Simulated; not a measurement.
# HfS2 (P-3m1): elastic constants with PBEsol

Aim: the elastic constants of HfS2 with PBEsol.

Everything below comes from runs of the program. Logs are shortened: lines on timing, memory, paths and dates and some standing lists are left out, and cuts for length are marked.

**Experimental background.**

“Stress-Tuned Optical Transitions in Layered 1T-MX2 (M=Hf, Zr, Sn; X=S, Se) Crystals”, 2022, pmc:9565717 quotes, for a bulk crystal of HfS2: band gap 1.96 eV (indirect).

The results are compared with them further down.

## 1. The structure

The structure is trigonal, space group P-3m1 (No. 164). The conventional cell has a = 3.640 Å, b = 3.640 Å, c = 6.056 Å, α = 90.00°, β = 90.00°, γ = 120.00°. Around Hf (site symmetry -3m) lie 6 S at 2.54 Å. S (site symmetry 3m) is surrounded by 3 Hf at 2.54 Å.

The cell is a database's computed one.

## 2. Elastic constants, PBEsol

input.yaml

```yaml
crystal:
  lattice:
    - [3.63966418, 0.0, 0.0]
    - [-1.81983209, 3.1520416411, 0.0]
    - [0.0, 0.0, 6.05556247]
  atoms:
    - { symbol: Hf, position: [0.0, 0.0, 0.0] }
    - { symbol: S, position: [0.3333333333, 0.6666666667, 0.23604795] }
    - { symbol: S, position: [0.6666666667, 0.3333333333, 0.76395205] }
hamiltonian:
  xc: pbesol
  pseudopotentials: { kind: paw }
kpoints:
  mp_grid: { grid: [6, 6, 4] }
scf:
  occupations: { method: fixed }
output:
  forces: true
  stress: true
elastic:
  mode: clamped_ion
  stencil: two_point
```

Potentials or basis: built-in PAW.

Launch:

```sh
$ dft run input.yaml --threads 2 --pin off --max-ram 5632MiB --backend cpu --events-out ev --progress --plain --runs-dir out
```

Log:

```text
Warning: RAYON_NUM_THREADS=2 ignored (pool sized by the plan → 2); use --threads N
Engine: dft, x86_64-unknown-linux-gnu
Pseudopotentials: kind: paw
Pseudopotential: Hf, paw, valence charge 26, recommended cutoff 420 eV (normal), Hf.paw
Pseudopotential: S, paw, valence charge 6, recommended cutoff 420 eV (normal), S.paw
Functional definition: PBEsol
  exchange = pbesol_x
  correlation = pbesol_c
Crystal: 3 atoms, lattice volume = 69.472 Å³
Basis set: ecut = 420 eV, 1317 PW (Γ), exchange–correlation on 50×50×90 points (8 copies of the dense FFT grid, shifted against one another)
Bands: 23, of which v1, the nominal top of the filled ones, is band 19 counted from 1 (18 counted from 0)
Symmetry: 12 space group operations
Space group: P-3m1 (ITA 164), of the structure as read, at distance tolerance 4.1e-5 Å
k-points: 24 of 144
Non-local potential: Hf, projectors of the file, l = 0: 3, l = 1: 2, l = 2: 2, l = 3: 3
Non-local potential: S, projectors of the file, l = 0: 2, l = 1: 2, l = 2: 2
PAW form: soft (Blöchl's): semilocal exchange-correlation on the pseudo side does not see the compensation charge
PAW frozen core: Hf, regenerated for the run's functional, and the local potential with it (the file was generated under x = pbe(κ = 0.804, μ = 0.2195149727645171), c = pbe(β = 0.06672455060314922))
PAW frozen core: S, regenerated for the run's functional, and the local potential with it (the file was generated under x = pbe(κ = 0.804, μ = 0.2195149727645171), c = pbe(β = 0.06672455060314922))
PAW one-centre angular grid: Hf, 590 points (default); XC on 64 Gauss nodes
PAW one-centre angular grid: S, 110 points (default); XC on 64 Gauss nodes
Initial density: superposition of atomic densities (neutral atoms: chi_scale 0, normalization atom), corrected by the library's trained network
Initial wavefunctions: pseudopotential atomic-orbital guess
Functional: x = pbesol(κ = 0.804, μ = 0.12345679012345678), c = pbesol(β = 0.046)
SCF iter   1: F=—  HF=-17372.558022 eV  |F-HF|=—  |Δ(HF+E_count)|=         —  Δρ=5.14e-3  dr2=3.81e-2  ethr=1.77e-3  ⟨swp⟩=4.9  Hψ=2093  notcnv=0  defer=44
preconditioner: auto → Resta (q_TF=auto, 2.467 Å⁻¹)  ε∞=5.4  [insulator: Δε(μ)=1.023 eV  Ē_g=11.633 eV  n_scr=22 (ndim 8)  ℏωp=24.4 eV  f_vac=0.109  ε∞_Penn≈5.4]
SCF iter   2: F=—  HF=-17372.550246 eV  |F-HF|=—  |Δ(HF+E_count)|=   7.78e-3  Δρ=1.58e-3  dr2=2.01e-3  ethr=1.00e-4  ⟨swp⟩=2.0  Hψ=901  notcnv=0  defer=44
SCF iter   3: F=—  HF=-17372.550224 eV  |F-HF|=—  |Δ(HF+E_count)|=   2.26e-5  Δρ=6.50e-4  dr2=2.74e-4  ethr=5.28e-6  ⟨swp⟩=2.0  Hψ=960  notcnv=0  defer=44
SCF iter   4: F=—  HF=-17372.550277 eV  |F-HF|=—  |Δ(HF+E_count)|=   5.32e-5  Δρ=3.43e-4  dr2=1.07e-4  ethr=7.20e-7  ⟨swp⟩=2.0  Hψ=928  notcnv=0  defer=25
SCF iter   5: F=—  HF=-17372.550323 eV  |F-HF|=—  |Δ(HF+E_count)|=   4.63e-5  Δρ=8.09e-5  dr2=7.26e-6  ethr=2.82e-7  ⟨swp⟩=2.9  Hψ=952  notcnv=0  defer=8
SCF iter   6: F=—  HF=-17372.550323 eV  |F-HF|=—  |Δ(HF+E_count)|=   3.10e-7  Δρ=2.16e-5  dr2=6.34e-7  ethr=1.91e-8  ⟨swp⟩=2.0  Hψ=1008  notcnv=0
SCF iter   7: F=—  HF=-17372.550325 eV  |F-HF|=—  |Δ(HF+E_count)|=   2.02e-6  Δρ=6.08e-6  dr2=3.68e-8  ethr=1.67e-9  ⟨swp⟩=2.0  Hψ=825  notcnv=0
SCF iter   8: F=—  HF=-17372.550325 eV  |F-HF|=—  |Δ(HF+E_count)|=   5.65e-8  Δρ=2.59e-6  dr2=7.18e-9  ethr=9.68e-11  ⟨swp⟩=2.0  Hψ=992  notcnv=0
SCF iter   9: F=—  HF=-17372.550325 eV  |F-HF|=—  |Δ(HF+E_count)|=   1.12e-8  Δρ=9.46e-7  dr2=5.11e-10  ethr=1.89e-11  ⟨swp⟩=2.0  Hψ=911  notcnv=0
SCF iter  10: F=—  HF=-17372.550325 eV  |F-HF|=—  |Δ(HF+E_count)|=  3.02e-10  Δρ=2.32e-7  dr2=5.47e-11  ethr=1.35e-12  ⟨swp⟩=2.0  Hψ=699  notcnv=0
SCF iter  11: F=—  HF=-17372.550325 eV  |F-HF|=—  |Δ(HF+E_count)|=  2.55e-11  Δρ=1.02e-7  dr2=1.55e-11  ethr=1.44e-13 (applied; sched 1.00e-12)  ⟨swp⟩=2.0  Hψ=912  notcnv=0
SCF iter  12: F=—  HF=-17372.550325 eV  |F-HF|=—  |Δ(HF+E_count)|=  3.64e-12  Δρ=2.03e-8  dr2=2.81e-13  ethr=4.07e-14 (applied; sched 1.00e-12)  ⟨swp⟩=2.0  Hψ=899  notcnv=0
SCF iter  13: F=-17372.550325 eV  HF=-17372.550325 eV  |F-HF|=3.64e-12  |Δ(HF+E_count)|=  3.64e-12  Δρ=6.89e-9  dr2=3.47e-14  ethr=1.00e-12  ⟨swp⟩=5.7  Hψ=2346  notcnv=0
SCF 1 converged in 13 iterations: F = -17372.550325 eV  dr2 = 3.47e-14
Crystal: 3 atoms, lattice volume = 69.333 Å³
Symmetry: 4 space group operations
k-points: 47 of 144
Initial density: handed on by an earlier stage of this run
Initial wavefunctions: those handed on with the density
iter 1 solved again at ethr=4.78e-7 eV; its pass at ethr=3.10e-3 eV (dr2=1.82e-4 eV) is discarded
SCF iter   1: F=—  HF=-17372.551880 eV  |F-HF|=—  |Δ(HF+E_count)|=         —  Δρ=2.76e-4  dr2=1.80e-4  ethr=4.78e-7  ⟨swp⟩=2.0  Hψ=4947  notcnv=0  defer=93
preconditioner: auto → Resta (q_TF=auto, 2.468 Å⁻¹)  ε∞=5.4  [insulator: Δε(μ)=1.096 eV  Ē_g=11.657 eV  n_scr=22 (ndim 8)  ℏωp=24.4 eV  f_vac=0.102  ε∞_Penn≈5.4]
SCF iter   2: F=—  HF=-17372.551846 eV  |F-HF|=—  |Δ(HF+E_count)|=   3.45e-5  Δρ=1.12e-4  dr2=2.05e-5  ethr=4.74e-7  ⟨swp⟩=2.0  Hψ=1340  notcnv=0  defer=47
SCF iter   3: F=—  HF=-17372.551831 eV  |F-HF|=—  |Δ(HF+E_count)|=   1.53e-5  Δρ=4.19e-5  dr2=2.77e-6  ethr=5.39e-8  ⟨swp⟩=2.0  Hψ=1762  notcnv=0  defer=26
SCF iter   4: F=—  HF=-17372.551826 eV  |F-HF|=—  |Δ(HF+E_count)|=   4.16e-6  Δρ=2.28e-5  dr2=5.52e-7  ethr=7.28e-9  ⟨swp⟩=2.0  Hψ=1887  notcnv=0  defer=8
SCF iter   5: F=—  HF=-17372.551826 eV  |F-HF|=—  |Δ(HF+E_count)|=   3.41e-8  Δρ=8.53e-6  dr2=7.17e-8  ethr=1.45e-9  ⟨swp⟩=2.0  Hψ=1778  notcnv=0  defer=8
SCF iter   6: F=—  HF=-17372.551826 eV  |F-HF|=—  |Δ(HF+E_count)|=   5.29e-8  Δρ=1.94e-6  dr2=3.80e-9  ethr=1.89e-10  ⟨swp⟩=2.0  Hψ=1540  notcnv=0  defer=8
SCF iter   7: F=—  HF=-17372.551826 eV  |F-HF|=—  |Δ(HF+E_count)|=   5.60e-9  Δρ=4.02e-7  dr2=2.07e-10  ethr=9.99e-12  ⟨swp⟩=2.0  Hψ=1783  notcnv=0  defer=8
SCF iter   8: F=—  HF=-17372.551826 eV  |F-HF|=—  |Δ(HF+E_count)|=  3.46e-10  Δρ=1.16e-7  dr2=1.24e-11  ethr=5.44e-13 (applied; sched 1.00e-12)  ⟨swp⟩=2.0  Hψ=1896  notcnv=0  defer=8
SCF iter   9: F=—  HF=-17372.551826 eV  |F-HF|=—  |Δ(HF+E_count)|=  1.82e-11  Δρ=4.01e-8  dr2=1.40e-12  ethr=3.26e-14 (applied; sched 1.00e-12)  ⟨swp⟩=2.0  Hψ=1974  notcnv=0  defer=8
SCF iter  10: F=—  HF=-17372.551826 eV  |F-HF|=—  |Δ(HF+E_count)|=  3.64e-12  Δρ=7.83e-9  dr2=6.78e-14  ethr=1.00e-12  ⟨swp⟩=3.3  Hψ=4619  notcnv=0
SCF iter  11: F=-17372.551826 eV  HF=-17372.551826 eV  |F-HF|=0.00e0  |Δ(HF+E_count)|=  3.64e-12  Δρ=2.55e-9  dr2=6.69e-15  ethr=1.00e-12  ⟨swp⟩=4.0  Hψ=3741  notcnv=0
SCF 2 converged in 11 iterations: F = -17372.551826 eV  dr2 = 6.69e-15
Crystal: 3 atoms, lattice volume = 69.611 Å³
Basis set: ecut = 420 eV, 1333 PW (Γ), exchange–correlation on 50×50×90 points (8 copies of the dense FFT grid, shifted against one another)
iter 1 solved again at ethr=1.78e-11 eV; its pass at ethr=3.10e-3 eV (dr2=6.77e-9 eV) is discarded
[... 39 lines left out ...]
SCF iter   5: F=—  HF=-17372.550259 eV  |F-HF|=—  |Δ(HF+E_count)|=   2.55e-9  Δρ=1.24e-6  dr2=1.23e-9  ethr=6.42e-12  ⟨swp⟩=2.1  Hψ=1978  notcnv=0  defer=6
SCF iter   6: F=—  HF=-17372.550259 eV  |F-HF|=—  |Δ(HF+E_count)|=   1.47e-9  Δρ=2.66e-7  dr2=7.80e-11  ethr=3.24e-12  ⟨swp⟩=2.1  Hψ=1980  notcnv=0  defer=6
SCF iter   7: F=—  HF=-17372.550259 eV  |F-HF|=—  |Δ(HF+E_count)|=  6.55e-11  Δρ=7.94e-8  dr2=7.70e-12  ethr=2.05e-13 (applied; sched 1.00e-12)  ⟨swp⟩=2.0  Hψ=1770  notcnv=0  defer=6
SCF iter   8: F=—  HF=-17372.550259 eV  |F-HF|=—  |Δ(HF+E_count)|=  7.28e-12  Δρ=2.77e-8  dr2=8.20e-13  ethr=2.03e-14 (applied; sched 1.00e-12)  ⟨swp⟩=2.2  Hψ=1658  notcnv=0  defer=6
SCF iter   9: F=-17372.550259 eV  HF=-17372.550259 eV  |F-HF|=3.64e-12  |Δ(HF+E_count)|=  3.64e-12  Δρ=5.45e-9  dr2=1.85e-14  ethr=1.00e-12  ⟨swp⟩=4.7  Hψ=3939  notcnv=0
SCF 6 converged in 9 iterations: F = -17372.550259 eV  dr2 = 1.85e-14
iter 1 solved again at ethr=1.00e-12 eV; its pass at ethr=3.10e-3 eV (dr2=2.69e-10 eV) is discarded
SCF iter   1: F=—  HF=-17372.550271 eV  |F-HF|=—  |Δ(HF+E_count)|=         —  Δρ=1.05e-6  dr2=2.93e-10  ethr=1.00e-12  ⟨swp⟩=3.1  Hψ=5590  notcnv=0  defer=47
preconditioner: auto → Resta (q_TF=auto, 2.467 Å⁻¹)  ε∞=5.4  [insulator: Δε(μ)=1.111 eV  Ē_g=11.653 eV  n_scr=22 (ndim 8)  ℏωp=24.4 eV  f_vac=0.102  ε∞_Penn≈5.4]
SCF iter   2: F=—  HF=-17372.550260 eV  |F-HF|=—  |Δ(HF+E_count)|=   1.05e-5  Δρ=5.43e-7  dr2=8.14e-11  ethr=7.70e-13 (applied; sched 1.00e-12)  ⟨swp⟩=2.4  Hψ=2000  notcnv=0  defer=47
SCF iter   3: F=—  HF=-17372.550260 eV  |F-HF|=—  |Δ(HF+E_count)|=  3.86e-10  Δρ=2.24e-7  dr2=1.29e-11  ethr=2.14e-13 (applied; sched 1.00e-12)  ⟨swp⟩=2.8  Hψ=1848  notcnv=0  defer=47
SCF iter   4: F=—  HF=-17372.550260 eV  |F-HF|=—  |Δ(HF+E_count)|=  7.64e-11  Δρ=3.85e-8  dr2=1.27e-12  ethr=3.39e-14 (applied; sched 1.00e-12)  ⟨swp⟩=2.0  Hψ=1786  notcnv=0  defer=47
SCF iter   5: F=—  HF=-17372.550260 eV  |F-HF|=—  |Δ(HF+E_count)|=  7.28e-12  Δρ=1.93e-8  dr2=2.50e-13  ethr=3.35e-15 (applied; sched 1.00e-12)  ⟨swp⟩=2.0  Hψ=1972  notcnv=0  defer=47
SCF iter   6: F=-17372.550260 eV  HF=-17372.550260 eV  |F-HF|=7.28e-12  |Δ(HF+E_count)|=  3.64e-12  Δρ=4.66e-9  dr2=1.29e-14  ethr=1.00e-12  ⟨swp⟩=4.0  Hψ=3825  notcnv=0
SCF 7 converged in 6 iterations: F = -17372.550260 eV  dr2 = 1.29e-14
SCF converged after 13 iterations
Free energy (F): -17372.550325 eV
Harris-Foulkes:  -17372.550325 eV  (|F-HF|=3.64e-12)
Internal energy: -17372.550325 eV  (E = F + TS)
E sigma→0 (E₀):  -17372.550325 eV
Fermi energy:    8.318859 eV
--- Per-component energies (eV) ---
  E_band       = -232.729825
  E_kinetic    = 633.739497
  E_local      = -8475.160483  (includes V_loc(G=0)·N_el)
  E_nonlocal   = -1180.959497
  E_hartree    = 3908.658068
  E_xc         = -489.230430
  E_vxc        = -439.734935  (∫ρ·V_xc dr)
  E_paw        = -7974.668040  (= ΣΔE_a)
  E_vpaw       = 1412.069438  (= ΣTr[D̂ρ^β])
  E_aug_tail   = 0.000002  (compensation charges beyond the density's cutoff)
  E_ewald      = -3796.304433
  E_core_change = 1.374990  (= ΣΔE_core)
  E_smearing   = -0.000000  (= −TS)
  E_closure    = 0.000000  (closes the sum)
  Σ components = -17372.550325   (vs F -17372.550325, Δ=0.00e0)
--- Forces (eV/Å), atoms counted from 1 ---
  atom   1  Hf     0.00000000     0.00000000     0.00000000
  atom   2  S      0.00000000    -0.00000000    -0.02132809
  atom   3  S      0.00000000     0.00000000     0.02132809
  max |Σ_I F_I| component: 9.25e-18 eV/Å
--- Stress (GPa, compression-positive) ---
       -1.906979       0.000000       0.000000
        0.000000      -1.906979       0.000000
        0.000000       0.000000      -0.404117
  P = ⅓ Tr σ = -1.4060 GPa (-14.060 kbar)
--- Band table (eV; the first three rows and the last of 24) ---
  k-point 0: bands = ["-53.5763", "-22.2721", "-22.1563", "-22.1563", "-4.6694", "-3.7108", "-3.5433", "-3.5229", "-3.5229", "-3.5156", "-3.5156", "-3.5005", "-2.7994", "3.7344", "5.5602", "5.5602", "8.2853", "8.3189", "8.3189", "10.2807", "10.2807", "10.9588", "13.6721"]
  k-point 1: bands = ["-53.5763", "-22.2722", "-22.1563", "-22.1563", "-4.5957", "-3.7334", "-3.5433", "-3.5229", "-3.5229", "-3.5156", "-3.5156", "-3.5005", "-2.9132", "4.1144", "5.5730", "5.5730", "7.5219", "8.2734", "8.2734", "10.2655", "10.2655", "11.1315", "14.0406"]
  k-point 2: bands = ["-53.5763", "-22.2723", "-22.1563", "-22.1563", "-4.5077", "-3.7685", "-3.5433", "-3.5229", "-3.5229", "-3.5156", "-3.5156", "-3.5006", "-3.0261", "4.6478", "5.5861", "5.5861", "6.7117", "8.2286", "8.2286", "10.2501", "10.2501", "11.2117", "14.2075"]
  k-point 23: bands = ["-53.5692", "-22.2899", "-22.2899", "-22.2296", "-3.6183", "-3.6183", "-3.5320", "-3.5266", "-3.5237", "-3.5237", "-3.5057", "-2.9904", "-2.9904", "4.5927", "4.6902", "4.6902", "6.2830", "6.5703", "6.5703", "11.0389", "11.7207", "11.7207", "14.5141"]
--- Elastic constants: 3 strain directions × 2 members + reference (group order 12) ---
  dense FFT box of the reference and of every strained cell: 25×25×45
  strains applied: 11, 33, 23; error gains: componentwise 1.00 (the most a stress slope's error grows in a printed constant), spectral 1.41 (1 for all six strains in a standard setting)
  C = ∂σ_k/∂η_j (tension-positive GPa; Voigt order 11 22 33 23 13 12):
       175.045     51.234     62.630    -23.816      0.000      0.000
        51.234    175.045     62.630     23.816     -0.000     -0.000
        64.116     64.116    114.352     -0.000     -0.000      0.000
       -23.815     23.815     -0.000     75.063     -0.000      0.000
         0.000      0.000      0.000     -0.000     75.063    -23.815
        -0.000      0.000      0.000     -0.000    -23.816     61.906
  reference stress σ⁰ (GPa):      1.907      1.907      0.404     -0.000     -0.000     -0.000
  C* (energy form; C + prestress term) asymmetry max|C*_kj − C*_jk| = 1.629e-2 GPa — a small one proves nothing (zero by symmetry where the batch's group is 432, −43m or m−3m); a large one is finite-difference/SCF noise where every solve meets its electron count
  moduli (Voigt/Reuss/Hill, GPa): K = 91.16/88.56/89.86   G = 61.50/51.12/56.31   E = 139.75   ν = 0.241
  mechanically stable: yes (min eigenvalue of sym C = 43.78 GPa)
  strain η (Voigt 11):  stress-route row diagonal C_11 = 175.05 GPa, energy-path curvature d²(F+E_count+ΔE)/dδ²/Ω₀ = 175.15 GPa
         δ    σ_11 (GPa)             F (eV)   n_scf  n_hpsi   n_pw
    -2.000e-3       1.5545      -17372.5518264      11   28307   1386
     2.000e-3       2.2547      -17372.5485184       7   18706   1394
  strain η (Voigt 33):  stress-route row diagonal C_33 = 114.35 GPa, energy-path curvature d²(F+E_count+ΔE)/dδ²/Ω₀ = 114.47 GPa
         δ    σ_33 (GPa)             F (eV)   n_scf  n_hpsi   n_pw
    -2.000e-3       0.1749      -17372.5505733      10   12175   1374
     2.000e-3       0.6323      -17372.5498707       7    9686   1386
  strain η (Voigt 23):  stress-route row diagonal C_44 = 75.06 GPa, energy-path curvature d²(F+E_count+ΔE)/dδ²/Ω₀ = 74.55 GPa
         δ    σ_23 (GPa)             F (eV)   n_scf  n_hpsi   n_pw
    -2.000e-3      -0.1505      -17372.5502590       9   22405   1388
     2.000e-3       0.1498      -17372.5502604       6   18063   1388
```

Run time: 17 s. Hardware: 2 threads of Intel Xeon at 2.70GHz, shared host; peak memory 0.43 GiB.

What came out:

| Property | Result |
| --- | --- |
| Free energy | -17372.5503 eV |
| Pressure | -1.4 GPa |
| Largest force | 0.021 eV/Å |
| Band gap on the k mesh | 1.11 eV, indirect (least direct gap 1.89 eV) |
| Voigt bulk modulus | 91 GPa |

Forces in eV/Å, atoms in the order of the input:
```
Hf   0.000  0.000  0.000
S    0.000  0.000 -0.021
S    0.000  0.000  0.021
```

Levels at points of the mesh, in eV from the valence-band top:
```csv
k point,band 17,band 18,band 19,band 20,band 21,band 22
"(0.00, 0.00, 0.00)",-0.03,0.00,0.00,1.96,1.96,2.64
"(0.00, 0.00, -0.50)",-1.61,-0.09,-0.09,1.93,1.93,2.89
"(0.00, -0.50, 0.00)",-2.41,-1.75,-1.22,1.26,4.01,4.01
"(0.00, -0.50, -0.50)",-2.28,-1.04,-0.88,1.11,4.00,4.05
```

Elastic tensor in Voigt notation (GPa, ions clamped, in the Cartesian axes of the cell as first typed):
```
175  51  63 -24   0   0
 51 175  63  24   0   0
 64  64 114   0   0   0
-24  24   0  75   0   0
  0   0   0   0  75 -24
  0   0   0   0 -24  62
```

Caveat: spin-orbit coupling is left out, which moves the levels of the heavy elements; this functional lacks dispersion, which binds the layers, so the pressure and a relaxed spacing across them are unreliable; the PAW data sets come from PBE, with cores solved anew for the run's functional, which leaves a small shift of forces and pressure.

## 3. How close it comes

Step 2. Against the measured gap of HfS2, 1.96 eV (indirect; quoted in “Stress-Tuned Optical Transitions in Layered 1T-MX2 (M=Hf, Zr, Sn; X=S, Se) Crystals”, 2022, pmc:9565717), the calculated 1.11 eV is off by -0.85 eV. Spin-orbit coupling on Hf is left out. The value is that of PBEsol on a finite k mesh, which can miss the band edges, without temperature or zero-point motion. Semilocal functionals fall short of measured gaps as a rule. The cell is a database's relaxed one, not the measured one, which moves gaps too.
